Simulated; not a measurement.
# ZrH (I-4m2): a series of runs, part 2 of 2

Earlier steps stand in the parts before.

**4. Band structure, LDA+U**

Contents of input.yaml:

```yaml
crystal:
  lattice:
    - [-1.643908, 1.643908, 2.504399]
    - [1.643908, -1.643908, 2.504399]
    - [1.643908, 1.643908, -2.504399]
  atoms:
    - { symbol: Zr, position: [0.0, 0.0, 0.0] }
    - { symbol: H, position: [0.75, 0.25, 0.5] }
hamiltonian:
  xc: lda
  pseudopotentials: { kind: paw }
  hubbard: { sites: [{ species: Zr, l: d, u_eff: 4.0 }] }
kpoints:
  mp_grid: { grid: [11, 11, 11] }
  band_path:
    path:
      - [[0.0, 0.0, 0.0], [0.0, 0.0, 0.5], [-0.2154358521, 0.2154358521, 0.5], [-0.3577179261, 0.3577179261, 0.3577179261], [0.0, 0.0, 0.0], [0.5, 0.5, -0.5], [0.3577179261, 0.6422820739, -0.3577179261], [0.0, 0.5, 0.0], [0.25, 0.25, 0.25], [0.5, 0.5, -0.2154358521], [0.5, 0.5, -0.5]]
      - [[0.0, 0.0, 0.5], [0.25, 0.25, 0.25]]
    npoints: 14
scf:
  occupations: { method: fermi_dirac, width: 0.05 }
  n_extra_bands: 6
output:
  forces: true
  stress: true
  eigenvalues: true
  fatbands: true
```

Potentials or basis: built-in PAW.

Started as:

```
$ dft run input.yaml --threads 2 --pin off --max-ram 5632MiB --backend cpu --events-out ev --progress --plain --runs-dir out
```

Standard output:

```text
Warning: RAYON_NUM_THREADS=2 ignored (pool sized by the plan → 2); use --threads N
Zr: projections on atomic orbitals take those of the free atom [Ar 3d10] 4s2 4p6 4d2 5s2, of charge +0.00 (hamiltonian.pseudopotentials.projection_atoms); the dataset's partial waves leave at most 4.4e-6 of an orbital's norm unspanned inside its sphere
H: projections on atomic orbitals take those of the free atom 1s1, of charge +0.00 (hamiltonian.pseudopotentials.projection_atoms); the dataset's partial waves leave at most 1.2e-11 of an orbital's norm unspanned inside its sphere
scf.n_extra_bands = 6 over 7 filled bands (N_el = 13.0): the run solves 13 bands
Engine: dft, x86_64-unknown-linux-gnu
Pseudopotentials: kind: paw
Pseudopotential: Zr, paw, valence charge 12, recommended cutoff 420 eV (normal), Zr.paw
Pseudopotential: H, paw, valence charge 1, recommended cutoff 420 eV (normal), H.paw
Functional definition: SPW92
  exchange = slater_x
  correlation = pw_c
Crystal: 2 atoms, lattice volume = 27.072 Å³
Basis set: ecut = 420 eV, 549 PW (Γ)
Bands: 13, of which v1, the nominal top of the filled ones, is band 7 counted from 1 (6 counted from 0)
Symmetry: 8 space group operations
Space group: I-4m2 (ITA 119), of the structure as read, at distance tolerance 3.0e-5 Å
k-points: 126 of 1331 (time reversal used)
Non-local potential: Zr, projectors of the file, l = 0: 3, l = 1: 2, l = 2: 2, l = 3: 2
Non-local potential: H, projectors of the file, l = 0: 2, l = 1: 1
PAW form: soft (Blöchl's): semilocal exchange-correlation on the pseudo side does not see the compensation charge
PAW frozen core: Zr, regenerated for the run's functional, and the local potential with it (the file was generated under x = pbe(κ = 0.804, μ = 0.2195149727645171), c = pbe(β = 0.06672455060314922))
PAW one-centre angular grid: Zr, 590 points (default); XC on 64 Gauss nodes
PAW one-centre angular grid: H, 110 points (default); XC on 64 Gauss nodes
Initial density: superposition of atomic densities (chi_scale 0.1, normalization cell, long waves kept (reshape's long-wave potential 0.00 eV rms))
Initial wavefunctions: pseudopotential atomic-orbital guess
Functional: x = slater, c = lda
[... 16 lines left out ...]
Entropy (-TS):   -0.011683 eV (-5.842 meV/atom)
Fermi energy:    12.439564 eV
--- Per-component energies (eV) ---
  E_band       = -117.901229
  E_kinetic    = 345.989710
  E_local      = -680.308962  (includes V_loc(G=0)·N_el)
  E_nonlocal   = 84.228432
  E_hartree    = 207.840904
  E_xc         = -169.324407
  E_vxc        = -202.142939  (∫ρ·V_xc dr)
  E_hubbard    = 4.194738  (on-site DFT+U / exact-exchange correction)
  E_vhub       = 2.340061  (the Hubbard potential's part of the band-sum identity)
  E_paw        = -2849.222396  (= ΣΔE_a)
  E_vpaw       = -83.687773  (= ΣTr[D̂ρ^β])
  E_aug_tail   = -0.001181  (compensation charges beyond the density's cutoff)
  E_ewald      = -1033.336871
  E_core_change = 0.370401  (= ΣΔE_core)
  E_smearing   = -0.011683  (= −TS)
  E_closure    = -0.000000  (closes the sum)
  Σ components = -4089.581314   (vs F -4089.581314, Δ=0.00e0)
--- Forces (eV/Å), atoms counted from 1 ---
  atom   1  Zr     0.00000000     0.00000000     0.00000000
  atom   2  H      0.00000000     0.00000000     0.00000000
  max |Σ_I F_I| component: 1.12e-16 eV/Å
--- Stress (GPa, compression-positive) ---
       -3.005393       0.000000      -0.000000
        0.000000      -3.005393       0.000000
       -0.000000       0.000000      -3.165924
  P = ⅓ Tr σ = -3.0589 GPa (-30.589 kbar)
--- Band table (eV; the first three rows and the last of 126) ---
  k-point 0: bands = ["-37.1225", "-14.8722", "-14.8367", "-14.8367", "4.0650", "12.4375", "13.2995", "13.2995", "14.7287", "15.9776", "16.0522", "24.2155", "25.7219"]
  k-point 1: bands = ["-37.1132", "-14.8922", "-14.8870", "-14.8607", "4.3239", "12.4712", "12.6437", "13.4264", "14.8326", "15.6736", "17.0802", "24.5115", "24.8256"]
  k-point 2: bands = ["-37.0868", "-15.0363", "-14.9274", "-14.9244", "5.0243", "11.3165", "13.2542", "13.8203", "14.3663", "15.5262", "18.9644", "24.5215", "24.8823"]
  k-point 125: bands = ["-37.0199", "-15.4573", "-15.0403", "-15.0044", "6.8531", "9.9160", "12.1119", "16.7343", "16.9813", "17.2279", "19.3745", "20.9077", "20.9097"]
Occupation matrices written to <dir>
```

Run time: 4.6 s. Hardware: 2 threads of Intel Xeon Platinum 8259CL at 2.50GHz (Skylake/Cascade Lake), shared host; peak memory 0.41 GiB.

Results:

| Property | Result |
| --- | --- |
| Free energy | -4089.5813 eV |
| Pressure | -3.1 GPa |
| Band gap on the k mesh | none (metal or under the smearing width) |

Levels at the corners of the path, in eV from the Fermi level:
| point | band 3 | band 4 | band 5 | band 6 | band 7 | band 8 | band 9 | band 10 | band 11 | band 12 |
| --- | --- | --- | --- | --- | --- | --- | --- | --- | --- | --- |
| Γ | -27.28 | -27.28 | -8.37 | 0.00 | 0.86 | 0.86 | 2.29 | 3.54 | 3.61 | 11.78 |
| X | -27.58 | -27.50 | -5.61 | -2.41 | 0.51 | 4.23 | 4.32 | 4.76 | 6.90 | 7.50 |
| Y | -27.65 | -27.53 | -5.45 | -1.36 | -0.23 | 2.15 | 4.40 | 6.06 | 6.45 | 6.52 |
| S | -27.66 | -27.40 | -5.55 | -1.53 | -0.47 | 2.88 | 3.89 | 5.07 | 6.25 | 8.07 |
| Γ | -27.28 | -27.28 | -8.37 | 0.00 | 0.86 | 0.86 | 2.29 | 3.54 | 3.61 | 11.78 |
| Z | -27.45 | -27.45 | -5.61 | -2.67 | -0.30 | 4.60 | 4.60 | 4.66 | 7.93 | 7.96 |
| S1 | -27.66 | -27.40 | -5.55 | -1.53 | -0.47 | 2.88 | 3.89 | 5.07 | 6.25 | 8.07 |
| N | -27.41 | -27.33 | -6.24 | -0.83 | 0.20 | 1.11 | 4.21 | 4.39 | 6.21 | 7.10 |
| P | -27.71 | -27.50 | -5.38 | -1.40 | -0.15 | 1.59 | 4.79 | 6.02 | 6.20 | 7.60 |
| Y1 | -27.65 | -27.53 | -5.45 | -1.36 | -0.23 | 2.15 | 4.40 | 6.06 | 6.45 | 6.52 |
| Z | -27.45 | -27.45 | -5.61 | -2.67 | -0.30 | 4.60 | 4.60 | 4.66 | 7.93 | 7.96 |
| X | -27.58 | -27.50 | -5.61 | -2.41 | 0.51 | 4.23 | 4.32 | 4.76 | 6.90 | 7.50 |
| P | -27.71 | -27.50 | -5.38 | -1.40 | -0.15 | 1.59 | 4.79 | 6.02 | 6.20 | 7.60 |

Eigenvalues of the final occupation matrices:
| site | spin | trace | eigenvalues |
| --- | --- | --- | --- |
| site 1 | 1 | 1.51 | 0.25 0.30 0.30 0.30 0.36 |

Caveat: U without spin polarisation on a metal has little footing; the PAW data sets come from PBE, with cores solved anew for the run's functional, which leaves a small shift of forces and pressure; the U is typed as a test and isn't derived for this compound.

**5. Band structure, LDA+U**

input.yaml, as its differences from that of step 4:

```diff
@@ -11,3 +11,3 @@
   pseudopotentials: { kind: paw }
-  hubbard: { sites: [{ species: Zr, l: d, u_eff: 4.0 }] }
+  hubbard: { sites: [{ species: Zr, l: d, u_eff: 5.0 }] }
 kpoints:
@@ -26,2 +26,2 @@
   eigenvalues: true
-  fatbands: true
+  fatbands: false
```

Started as:

```
$ dft run input.yaml --threads 2 --pin off --max-ram 5632MiB --backend cpu --events-out ev --progress --plain --runs-dir out
```

It took 4.3 s on 2 threads of Intel Xeon Platinum 8259CL at 2.50GHz (Skylake/Cascade Lake), shared host; peak memory 0.41 GiB.

Results (log left out):

```yaml
Free_energy: -4088.5360 eV
Pressure: -2.0 GPa
Band_gap_on_the_k_mesh: none (metal or under the smearing width)
```

Stress tensor (GPa, compression positive):
```
-2.07  0.00  0.00
 0.00 -2.07  0.00
 0.00  0.00 -1.92
```

Levels at the corners of the path, in eV from the Fermi level:
| point | band 5 | band 6 | band 7 | band 8 | band 9 | band 10 |
| --- | --- | --- | --- | --- | --- | --- |
| Γ | -8.53 | -0.08 | 0.90 | 0.90 | 2.26 | 3.47 |
| X | -5.67 | -2.33 | 0.45 | 4.26 | 4.33 | 4.67 |
| Y | -5.52 | -1.32 | -0.26 | 2.16 | 4.44 | 5.94 |
| S | -5.64 | -1.55 | -0.51 | 2.98 | 3.92 | 4.91 |
| Γ | -8.53 | -0.08 | 0.90 | 0.90 | 2.26 | 3.47 |
| Z | -5.73 | -2.69 | -0.42 | 4.63 | 4.63 | 4.77 |
| S1 | -5.64 | -1.55 | -0.51 | 2.98 | 3.92 | 4.91 |
| N | -6.33 | -0.95 | 0.18 | 1.20 | 4.28 | 4.36 |
| P | -5.44 | -1.28 | -0.12 | 1.55 | 4.70 | 5.94 |
| Y1 | -5.52 | -1.32 | -0.26 | 2.16 | 4.44 | 5.94 |
| Z | -5.73 | -2.69 | -0.42 | 4.63 | 4.63 | 4.77 |
| X | -5.67 | -2.33 | 0.45 | 4.26 | 4.33 | 4.67 |
| P | -5.44 | -1.28 | -0.12 | 1.55 | 4.70 | 5.94 |

Eigenvalues of the final occupation matrices:
```tsv
site	spin	trace	eigenvalues
site 1	1	1.50	0.24 0.29 0.29 0.31 0.37
```

Caveat: U without spin polarisation on a metal has little footing; the PAW data sets come from PBE, with cores solved anew for the run's functional, which leaves a small shift of forces and pressure; the U is typed as a test and isn't derived for this compound.

**6. Band structure, LDA+U**

input.yaml, as its differences from that of step 5:

```diff
@@ -11,3 +11,3 @@
   pseudopotentials: { kind: paw }
-  hubbard: { sites: [{ species: Zr, l: d, u_eff: 5.0 }] }
+  hubbard: { sites: [{ species: Zr, l: d, u_eff: 6.0 }] }
 kpoints:
```

Potentials or basis: built-in PAW.

Started as:

```
$ dft run input.yaml --threads 2 --pin off --max-ram 5632MiB --backend cpu --events-out ev --progress --plain --runs-dir out
```

Run time: 4.4 s. Hardware: 2 threads of Intel Xeon Platinum 8259CL at 2.50GHz (Skylake/Cascade Lake), shared host; peak memory 0.41 GiB.

The run converged. Its results:

```
Free energy            : -4087.4998 eV
Pressure               : -0.6 GPa
Band gap on the k mesh : none (metal or under the smearing width)
```

Stress tensor (GPa, compression positive):
```
-1.41  0.00  0.00
 0.00 -1.41  0.00
 0.00  0.00  1.06
```

Levels at the corners of the path, in eV from the Fermi level:
```
point  band 5  band 6  band 7  band 8  band 9  band 10
    Γ   -8.68   -0.25    1.04    1.04    2.11     3.32
    X   -5.68   -2.19    0.45    4.29    4.40     4.49
    Y   -5.58   -1.32   -0.30    2.21    4.57     5.82
    S   -5.74   -1.69   -0.57    3.23    4.06     4.75
    Γ   -8.68   -0.25    1.04    1.04    2.11     3.32
    Z   -5.87   -2.84   -0.60    4.77    4.77     5.03
   S1   -5.74   -1.69   -0.57    3.23    4.06     4.75
    N   -6.39   -1.08    0.07    1.41    4.26     4.47
    P   -5.45   -1.01    0.01    1.39    4.52     5.88
   Y1   -5.58   -1.32   -0.30    2.21    4.57     5.82
    Z   -5.87   -2.84   -0.60    4.77    4.77     5.03
    X   -5.68   -2.19    0.45    4.29    4.40     4.49
    P   -5.45   -1.01    0.01    1.39    4.52     5.88
```

Eigenvalues of the final occupation matrices:
```tsv
site	spin	trace	eigenvalues
site 1	1	1.49	0.21 0.28 0.28 0.34 0.39
```

Caveat: U without spin polarisation on a metal has little footing; the PAW data sets come from PBE, with cores solved anew for the run's functional, which leaves a small shift of forces and pressure; the U is typed as a test and isn't derived for this compound.

**7. Band structure, LDA+U**

input.yaml, as its differences from that of step 6:

```diff
@@ -11,3 +11,3 @@
   pseudopotentials: { kind: paw }
-  hubbard: { sites: [{ species: Zr, l: d, u_eff: 6.0 }] }
+  hubbard: { sites: [{ species: Zr, l: d, u_eff: 8.0 }] }
 kpoints:
@@ -27 +27,5 @@
   fatbands: false
+  write_density: true
+  write_potential: true
+  elf: true
+  volumetric_format: npy
```

Started as:

```
$ dft run input.yaml --threads 2 --pin off --max-ram 5632MiB --backend cpu --events-out ev --progress --plain --runs-dir out
```

It took 15 s on 2 threads of Intel Xeon Platinum 8259CL at 2.50GHz (Skylake/Cascade Lake), shared host; peak memory 0.47 GiB.

It converged, with:

```yaml
Free_energy: -4085.5381 eV
Pressure: 5.4 GPa
Band_gap_on_the_k_mesh: none (metal or under the smearing width)
```

Stress tensor (GPa, compression positive):
```
 1.88  0.00  0.00
 0.00  1.88  0.00
 0.00  0.00 12.54
```

Levels at the corners of the path, in eV from the Fermi level:
| point | band 4 | band 5 | band 6 | band 7 | band 8 | band 9 | band 10 | band 11 |
| --- | --- | --- | --- | --- | --- | --- | --- | --- |
| Γ | -27.53 | -8.65 | -0.63 | 1.53 | 2.01 | 2.01 | 3.29 | 5.39 |
| X | -27.73 | -5.28 | -1.55 | 0.95 | 4.15 | 4.42 | 5.38 | 6.55 |
| Y | -27.82 | -5.37 | -1.47 | -0.12 | 2.87 | 5.57 | 5.87 | 6.30 |
| S | -27.68 | -5.71 | -2.29 | -0.51 | 4.61 | 4.73 | 5.08 | 6.63 |
| Γ | -27.53 | -8.65 | -0.63 | 1.53 | 2.01 | 2.01 | 3.29 | 5.39 |
| Z | -27.74 | -5.96 | -3.44 | -0.85 | 5.76 | 5.76 | 6.51 | 7.59 |
| S1 | -27.68 | -5.71 | -2.29 | -0.51 | 4.61 | 4.73 | 5.08 | 6.63 |
| N | -27.62 | -6.20 | -1.10 | -0.21 | 2.62 | 4.11 | 5.71 | 6.09 |
| P | -27.71 | -5.03 | 0.38 | 0.87 | 0.87 | 4.17 | 5.97 | 6.42 |
| Y1 | -27.82 | -5.37 | -1.47 | -0.12 | 2.87 | 5.57 | 5.87 | 6.30 |
| Z | -27.74 | -5.96 | -3.44 | -0.85 | 5.76 | 5.76 | 6.51 | 7.59 |
| X | -27.73 | -5.28 | -1.55 | 0.95 | 4.15 | 4.42 | 5.38 | 6.55 |
| P | -27.71 | -5.03 | 0.38 | 0.87 | 0.87 | 4.17 | 5.97 | 6.42 |

Eigenvalues of the final occupation matrices:
```csv
site,spin,trace,eigenvalues
site 1,1,1.47,0.10 0.22 0.22 0.47 0.47
```

Caveat: U without spin polarisation on a metal has little footing; the PAW data sets come from PBE, with cores solved anew for the run's functional, which leaves a small shift of forces and pressure; the U is typed as a test and isn't derived for this compound.

**8. Summary**

```tsv
U	gap on the mesh (eV)	pressure (GPa)
Zr d U = 2 eV	none	-4.9
Zr d U = 3 eV	none	-4.0
Zr d U = 4 eV	none	-3.1
Zr d U = 5 eV	none	-2.0
Zr d U = 6 eV	none	-0.6
Zr d U = 8 eV	none	5.4
```

Alike in all rows: task band structure; level LDA+U; potentials or basis built-in PAW; no spin polarisation; cell as given; k mesh 11 × 11 × 11; cutoff (eV) 420; smearing fermi-dirac 0.05 eV.

Every run on the cell as given and a fine mesh finds a metal.

Caveats: U without spin polarisation on a metal has little footing; the PAW data sets come from PBE, with cores solved anew for the run's functional, which leaves a small shift of forces and pressure; the U is typed as a test and isn't derived for this compound.

Absolute energies hang on the potentials; compare differences alone.
